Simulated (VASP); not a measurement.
# FeSi2 (Linzhiite) (P4/mmm) in VASP: a series of runs, part 2 of 2

VASP 6.6.1. The steps go on from the part before.

## 4. Electric field gradients, PBE, collinear spin, ferromagnetic start

INCAR reads:

```
PREC     = Accurate       # precision mode
ENCUT    = 520            # plane-wave cutoff, eV
EDIFF    = 1E-8           # SCF threshold, eV
ISMEAR   = 0              # smearing method
SIGMA    = 0.02           # smearing width, eV
LREAL    = False          # projectors in reciprocal space
LASPH    = True           # aspherical terms in the spheres
NELM     = 150            # most SCF steps
ALGO     = Fast           # electronic algorithm
ISIF     = 2              # what is computed and relaxed
LWAVE    = False          # write WAVECAR
LCHARG   = False          # write CHGCAR
ISPIN    = 2              # spin polarisation
MAGMOM   = 3 0 0          # initial moments
LORBIT   = 11             # projections on sites
LMAXMIX  = 4              # l up to which the mixer works
GGA      = PE             # functional
LEFG     = True
```

KPOINTS reads:

```
regular mesh
0
Gamma
  10 10 5
```

POSCAR reads:

```
FeSi2
1.0
    2.6840000000      0.0000000000      0.0000000000
    0.0000000000      2.6840000000      0.0000000000
    0.0000000000      0.0000000000      5.1280000000
Fe Si
1 2
Direct
    0.0000000000      0.0000000000      0.0000000000
    0.5000000000      0.5000000000      0.7300000000
    0.5000000000      0.5000000000      0.2700000000
```

Potentials or basis: VASP PAW PBE potentials, release 64 (Fe, Si).

The run is started by

```
> cat potpaw_PBE.64/Fe/POTCAR potpaw_PBE.64/Si/POTCAR > POTCAR
> mpirun -np 1 vasp_std > vasp.out
```

OUTCAR:

```text
PREC = Accurate
   ENCUT = 520
   EDIFF = 1E-8
   ISMEAR = 0
   LREAL = False
   LASPH = True
   NELM = 150
   ISIF = 2
   ISPIN = 2
   LORBIT = 11
   GGA = PE

 ion  position               nearest neighbor table
   1  0.000  0.000  0.000-   2 2.35   3 2.35   2 2.35   3 2.35   2 2.35   3 2.35   2 2.35   3 2.35

   2  0.500  0.500  0.730-   1 2.35   1 2.35   1 2.35   1 2.35   3 2.36   3 2.77
   3  0.500  0.500  0.270-   1 2.35   1 2.35   1 2.35   1 2.35   2 2.36   2 2.77

  LATTYP: Found a simple tetragonal cell.
 ALAT       =     2.6840000000
 C/A-ratio  =     1.9105812221

  Lattice vectors:

 A1 = (   2.6840000000,   0.0000000000,   0.0000000000)
 A2 = (   0.0000000000,   2.6840000000,   0.0000000000)
 A3 = (   0.0000000000,   0.0000000000,   5.1280000000)

Analysis of symmetry for initial positions (statically):
=====================================================================
 Subroutine PRICEL returns:
 Original cell was already a primitive cell.

[... 1049 lines left out ...]
  ---------------------------------------------------
  free  energy   TOTEN  =       -20.2389599895 eV

  energy  without entropy=      -20.2387461783  energy(sigma->0) =      -20.23885308

 Electric field gradients (V/A^2)
---------------------------------------------------------------------
 ion       V_xx      V_yy      V_zz      V_xy      V_xz      V_yz
---------------------------------------------------------------------
   1      21.413    21.413   -42.827     0.000    -0.000     0.000
   2      13.540    13.540   -27.081    -0.000    -0.000    -0.000
   3      13.540    13.540   -27.081    -0.000    -0.000    -0.000
---------------------------------------------------------------------

 Electric field gradients after diagonalization (V/A^2)
 (convention: |V_zz| > |V_xx| > |V_yy|)
----------------------------------------------------------------------
 ion       V_xx      V_yy      V_zz     asymmetry (V_yy - V_xx)/ V_zz
----------------------------------------------------------------------
   1      21.413    21.413   -42.827       0.000
   2      13.540    13.540   -27.081       0.000
   3      13.540    13.540   -27.081       0.000
----------------------------------------------------------------------

           NMR quadrupolar parameters

 Cq : quadrupolar parameter    Cq=e*Q*V_zz/h
 eta: asymmetry parameters     (V_yy - V_xx)/ V_zz
 Q  : nuclear electric quadrupole moment in mb (millibarn)
----------------------------------------------------------------------
 ion       Cq(MHz)       eta       Q (mb)
----------------------------------------------------------------------
   1      -0.104       0.000       1.000
   2      -0.065       0.000       1.000
   3      -0.065       0.000       1.000
----------------------------------------------------------------------

 total charge

# of ion       s       p       d       tot
------------------------------------------
    1        0.464   0.702   6.697   7.863
    2        0.732   0.894   0.000   1.627
    3        0.732   0.894   0.000   1.627
--------------------------------------------------
tot          1.929   2.491   6.697  11.117

 magnetization (x)

# of ion       s       p       d       tot
------------------------------------------
    1       -0.001  -0.004   0.161   0.156
    2       -0.001  -0.002   0.000  -0.003
    3       -0.001  -0.002   0.000  -0.003
--------------------------------------------------
tot         -0.003  -0.008   0.161   0.150
```

OSZICAR:

```text
N       E                     dE             d eps       ncg     rms          rms(c)
DAV:   1     0.629210684028E+02    0.62921E+02   -0.70122E+03  3552   0.111E+03
DAV:   2    -0.173855556358E+02   -0.80307E+02   -0.72434E+02  3618   0.219E+02
[... 11 lines left out ...]
RMM:  14    -0.202389578720E+02   -0.84307E-05   -0.60213E-05  4383   0.775E-02    0.192E-02
RMM:  15    -0.202389598503E+02   -0.19783E-05   -0.18466E-05  4567   0.368E-02    0.737E-03
RMM:  16    -0.202389600846E+02   -0.23427E-06   -0.30694E-06  4892   0.139E-02    0.426E-03
RMM:  17    -0.202389600958E+02   -0.11203E-07   -0.35439E-07  4595   0.451E-03    0.167E-03
RMM:  18    -0.202389600241E+02    0.71645E-07   -0.67411E-08  3984   0.208E-03    0.844E-04
RMM:  19    -0.202389599979E+02    0.26279E-07   -0.16120E-08  3136   0.115E-03    0.242E-04
RMM:  20    -0.202389599895E+02    0.83525E-08   -0.30407E-09  2616   0.639E-04
   1 F= -.20238960E+02 E0= -.20238853E+02  d E =-.213811E-03  mag=     0.1465
```

It took 80 s on 1 thread of AMD EPYC 7R43 (Zen 3), shared host; peak memory 0.15 GiB.

What came out:

```
Free energy                                           : -20.2390 eV
Pressure                                              : 3.8 GPa
Largest force                                         : 0.475 eV/Å
Band gap on the k mesh                                : none (metal or under the smearing width)
Net moment                                            : 0.15 μB per cell
Site moments                                          : Fe +0.16; Si -0.00 μB
Valence electrons inside the program's atomic spheres : Fe 7.86; Si 1.63
```

Forces on the atoms (eV/Å):
```
Fe   0.000  0.000  0.000
Si   0.000  0.000 -0.475
Si   0.000  0.000  0.475
```

Electric field gradients, principal values (V/Å²):
| atom | Vxx | Vyy | Vzz |
| --- | --- | --- | --- |
| 1 Fe | 21.413 | 21.413 | -42.827 |
| 2 Si | 13.540 | 13.540 | -27.081 |
| 3 Si | 13.540 | 13.540 | -27.081 |

## 5. Core levels, PBE, collinear spin, ferromagnetic start

INCAR reads:

```
ALGO = Fast ; EDIFF = 1E-7
ENCUT = 520 ; GGA = PE
ICORELEVEL = 1 ; ISIF = 2
ISMEAR = 0 ; ISPIN = 2
LASPH = True ; LCHARG = False
LMAXMIX = 4 ; LORBIT = 11
LREAL = False ; LWAVE = False
MAGMOM = 3 0 0 ; NELM = 150
PREC = Accurate ; SIGMA = 0.02
```

KPOINTS reads:

```
k-points
0
Gamma
  10 10 5
```

POSCAR is that of step 4.

Potentials or basis: VASP PAW PBE potentials, release 64 (Fe, Si).

The run is started by

```
> cat potpaw_PBE.64/Fe/POTCAR potpaw_PBE.64/Si/POTCAR > POTCAR
> mpirun -np 1 vasp_std > vasp.out
```

OUTCAR:

```text
EDIFF = 1E-7
   ENCUT = 520
   GGA = PE
   ISIF = 2
   ISMEAR = 0
   ISPIN = 2
   LASPH = True
   LORBIT = 11
   LREAL = False
   NELM = 150
   PREC = Accurate

 ion  position               nearest neighbor table
   1  0.000  0.000  0.000-   2 2.35   3 2.35   2 2.35   3 2.35   2 2.35   3 2.35   2 2.35   3 2.35

   2  0.500  0.500  0.730-   1 2.35   1 2.35   1 2.35   1 2.35   3 2.36   3 2.77
   3  0.500  0.500  0.270-   1 2.35   1 2.35   1 2.35   1 2.35   2 2.36   2 2.77

  LATTYP: Found a simple tetragonal cell.
 ALAT       =     2.6840000000
 C/A-ratio  =     1.9105812221

  Lattice vectors:

 A1 = (   2.6840000000,   0.0000000000,   0.0000000000)
 A2 = (   0.0000000000,   2.6840000000,   0.0000000000)
 A3 = (   0.0000000000,   0.0000000000,   5.1280000000)

Analysis of symmetry for initial positions (statically):
=====================================================================
 Subroutine PRICEL returns:
 Original cell was already a primitive cell.

[... 903 lines left out ...]
 [... further k-points ...]

------------------------ aborting loop because EDIFF is reached ----------------------------------------

  FORCE on cell =-STRESS in cart. coord.  units (eV):
  Direction    XX          YY          ZZ          XY          YZ          ZX
  --------------------------------------------------------------------------------------
  -------------------------------------------------------------------------------------
  Total        1.0503968      1.0503968      0.4963472      0.0000000      0.0000000      0.0000000
  in kB       45.5565599     45.5565599     21.5269804      0.0000000      0.0000000      0.0000000
  external PRESSURE =      37.5467001 kB  Pullay stress =       0.0000000 kB

 VOLUME and BASIS-vectors are now :
 -----------------------------------------------------------------------------
  energy-cutoff  :      520.00
  volume of cell :       36.94
      direct lattice vectors                 reciprocal lattice vectors
     2.684000000  0.000000000  0.000000000     0.372578241  0.000000000  0.000000000
     0.000000000  2.684000000  0.000000000     0.000000000  0.372578241  0.000000000
     0.000000000  0.000000000  5.128000000     0.000000000  0.000000000  0.195007800

 POSITION                                       TOTAL-FORCE (eV/Angst)
 -----------------------------------------------------------------------------------
      0.00000      0.00000      0.00000         0.000000      0.000000      0.000000
      1.34200      1.34200      3.74344         0.000000      0.000000     -0.474628
      1.34200      1.34200      1.38456        -0.000000      0.000000      0.474628
 -----------------------------------------------------------------------------------
    total drift:                               -0.000000      0.000000      0.000000

  FREE ENERGIE OF THE ION-ELECTRON SYSTEM (eV)
  ---------------------------------------------------
  free  energy   TOTEN  =       -20.2389600945 eV

  energy  without entropy=      -20.2387466244  energy(sigma->0) =      -20.23885336

 total charge

# of ion       s       p       d       tot
------------------------------------------
    1        0.464   0.702   6.697   7.863
    2        0.732   0.894   0.000   1.627
    3        0.732   0.894   0.000   1.627
--------------------------------------------------
tot          1.929   2.491   6.697  11.117

 magnetization (x)

# of ion       s       p       d       tot
------------------------------------------
    1       -0.001  -0.004   0.161   0.156
    2       -0.001  -0.002   0.000  -0.003
    3       -0.001  -0.002   0.000  -0.003
--------------------------------------------------
tot         -0.003  -0.008   0.161   0.150
```

OSZICAR:

```text
N       E                     dE             d eps       ncg     rms          rms(c)
DAV:   1     0.629210684028E+02    0.62921E+02   -0.70122E+03  3552   0.111E+03
DAV:   2    -0.173855556358E+02   -0.80307E+02   -0.72434E+02  3618   0.219E+02
DAV:   3    -0.209629228173E+02   -0.35774E+01   -0.34423E+01  4844   0.509E+01
DAV:   4    -0.210380305722E+02   -0.75108E-01   -0.74833E-01  4086   0.696E+00
DAV:   5    -0.210400942086E+02   -0.20636E-02   -0.20631E-02  4808   0.122E+00    0.188E+01
RMM:   6    -0.240416466007E+02   -0.30016E+01   -0.19594E+01  4093   0.600E+01    0.187E+01
RMM:   7    -0.202549125055E+02    0.37867E+01   -0.60085E+00  3542   0.353E+01    0.634E+00
RMM:   8    -0.202305871058E+02    0.24325E-01   -0.54530E-01  3948   0.628E+00    0.221E+00
RMM:   9    -0.202417368677E+02   -0.11150E-01   -0.12988E-01  4172   0.338E+00    0.148E+00
RMM:  10    -0.202392923959E+02    0.24445E-02   -0.51236E-02  4507   0.186E+00    0.536E-01
RMM:  11    -0.202389056888E+02    0.38671E-03   -0.88532E-03  4308   0.673E-01    0.250E-01
RMM:  12    -0.202389193178E+02   -0.13629E-04   -0.13697E-03  4603   0.341E-01    0.176E-01
RMM:  13    -0.202389494413E+02   -0.30124E-04   -0.29697E-04  4595   0.128E-01    0.862E-02
RMM:  14    -0.202389578720E+02   -0.84307E-05   -0.60213E-05  4383   0.775E-02    0.192E-02
RMM:  15    -0.202389598503E+02   -0.19783E-05   -0.18466E-05  4567   0.368E-02    0.737E-03
RMM:  16    -0.202389600838E+02   -0.23352E-06   -0.30576E-06  4754   0.139E-02    0.416E-03
RMM:  17    -0.202389600945E+02   -0.10633E-07   -0.34837E-07  3521   0.487E-03
   1 F= -.20238960E+02 E0= -.20238853E+02  d E =-.213470E-03  mag=     0.1466
```

Wall time 70 s (1 thread of AMD EPYC 7R43 (Zen 3), shared host); peak memory 0.15 GiB.

What came out:

```yaml
Free_energy: -20.2390 eV
Pressure: 3.8 GPa
Largest_force: 0.475 eV/Å
Band_gap_on_the_k_mesh: none (metal or under the smearing width)
Net_moment: 0.15 μB per cell
Site_moments: Fe +0.16; Si -0.00 μB
Valence_electrons_inside_the_program's_atomic_spheres: Fe 7.86; Si 1.63
```

Forces in eV/Å, atoms in the order of the input:
```
Fe   0.000  0.000  0.000
Si   0.000  0.000 -0.475
Si   0.000  0.000  0.475
```

Levels at points of the mesh, in eV from the Fermi level:
Spin up:
| k point | band 5 | band 6 | band 7 | band 8 | band 9 | band 10 | band 11 | band 12 |
| --- | --- | --- | --- | --- | --- | --- | --- | --- |
| (0.00, 0.00, 0.00) | -1.71 | -1.57 | -1.57 | -0.73 | 4.57 | 4.57 | 6.46 | 7.13 |
| (0.50, 0.00, 0.00) | -3.84 | -3.24 | -2.16 | -1.16 | 0.01 | 1.38 | 2.26 | 7.91 |
| (0.50, 0.50, 0.00) | -4.45 | -3.24 | -2.28 | -0.01 | 0.43 | 2.58 | 3.00 | 3.00 |
Spin down:
| k point | band 5 | band 6 | band 7 | band 8 | band 9 | band 10 | band 11 | band 12 |
| --- | --- | --- | --- | --- | --- | --- | --- | --- |
| (0.00, 0.00, 0.00) | -1.57 | -1.48 | -1.48 | -0.65 | 4.57 | 4.57 | 6.46 | 7.19 |
| (0.50, 0.00, 0.00) | -3.85 | -3.07 | -2.10 | -1.06 | 0.24 | 1.46 | 2.40 | 7.90 |
| (0.50, 0.50, 0.00) | -4.45 | -3.23 | -2.17 | 0.36 | 0.41 | 2.67 | 3.03 | 3.03 |

Core levels (eV, on the scale of the bands):
```
atom                                                levels
1 Fe  1s -6982.0, 2s -803.2, 2p -682.0, 3s -77.1, 3p -43.2
2 Si                       1s -1770.9, 2s -124.7, 2p -80.7
3 Si                       1s -1770.9, 2s -124.7, 2p -80.7
```

## 6. The runs side by side

```csv
task,k mesh for the DOS,occupations for the DOS,further INCAR settings,gap on the mesh (eV),pressure (GPa),moment (μB),largest force (eV/Å)
density of states,15 × 15 × 8,tetrahedron,ALGO = Normal; EDIFF = 1e-07,-,-,0.15,-
electric field gradients,-,-,ALGO = Fast; EDIFF = 1e-08,none,3.8,0.15,0.47
core levels,-,-,ALGO = Fast; EDIFF = 1e-07,none,3.8,0.15,0.47
```

Alike in all rows: level PBE; potentials or basis VASP PAW PBE potentials, release 64 (Fe, Si); spin collinear, ferromagnetic start; cell as given; k mesh 10 × 10 × 5; cutoff (eV) 520; smearing gaussian 0.02 eV.

Caveats: tetrahedron occupations give inexact forces and stress in metals (some runs).

Absolute energies hang on the potentials; compare differences alone.
